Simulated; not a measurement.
TePd: relaxation of cell and atoms with HSE06

TePd:

```xyz
4
Lattice="4.1521 0.0000 0.0000 -2.0760 3.5958 0.0000 0.0000 0.0000 5.6719" Properties=species:S:1:pos:R:3 pbc="T T T"
Te    2.0761    1.1986    4.2539
Te    0.0000    2.3972    1.4180
Pd    0.0000    0.0000    2.8359
Pd    0.0000    0.0000    0.0000
```

```yaml
Program: an electronic-structure code
Task: relaxation of cell and atoms
Functional: HSE06
Potentials_or_basis: built-in PAW
Cutoff: "420 eV (not typed: the program's choice for these potentials)"
k_mesh: 4 × 4 × 4
Occupations: fermi-dirac, width 0.05 eV
Spin: no spin polarisation
```

```json
{"Relaxed volume": "21.40 Å³/atom", "Relaxed cell": "a = 4.149 Å, b = 4.149 Å, c = 5.743 Å, α = 90.00°, β = 90.00°, γ = 120.00°", "Space group after relaxing (to 0.05 Å)": "P6_3/mmc (No. 194)", "Energy gained by relaxing": "1.5 meV/atom", "Ionic steps": "4", "Pressure after relaxing": "0.0 GPa", "Band gap on the k mesh": "none (metal or under the smearing width)"}
```

Step by step:
```tsv
step	energy change (eV)	largest force (eV/Å)	volume (Å³)
1	0.0000	0.0000	84.68
2	-0.0048	0.0000	85.52
3	-0.0050	0.0000	85.60
4	-0.0059	0.0000	85.60
```

Final structure:
```
Te Pd
1.0
     4.14853    0.00000    0.00000
    -2.07426    3.59273    0.00000
     0.00000    0.00000    5.74305
Te Pd
2 2
Direct
  0.66667 0.33333 0.75000
  0.33333 0.66667 0.25000
  0.00000 0.00000 0.50000
  0.00000 0.00000 0.00000
```

Levels at points of the mesh, in eV from the Fermi level:
```tsv
k point	band 31	band 32	band 33	band 34	band 35	band 36	band 37	band 38
(0.00, 0.00, 0.00)	-1.15	-1.15	-0.83	0.61	2.07	2.07	2.92	4.17
(0.00, 0.00, -0.50)	-2.08	-2.08	1.00	1.00	1.00	1.00	5.11	5.11
(0.00, -0.50, 0.00)	-3.15	-2.94	-2.86	-1.78	0.94	2.59	4.56	4.62
(0.00, -0.50, -0.50)	-3.38	-3.38	-0.47	-0.47	0.61	0.61	4.02	4.02
```

It took 100 s on 1 × NVIDIA H100 80GB HBM3 with 2 threads of AMD EPYC 7R13 Processor (Zen 3), on a shared host, peak memory 2.5 GiB.

Caveat: the k mesh is coarse (spacing up to 0.44 Å⁻¹), so the values aren't converged, least of all with exact exchange; the plane-wave basis is chosen anew once the cell has moved, so the energies of steps on either side of that aren't comparable; the PAW data sets come from PBE, with cores solved anew for the run's functional, which leaves a small shift of forces and pressure. The run has no spin-orbit coupling, so splittings on Te are missing.
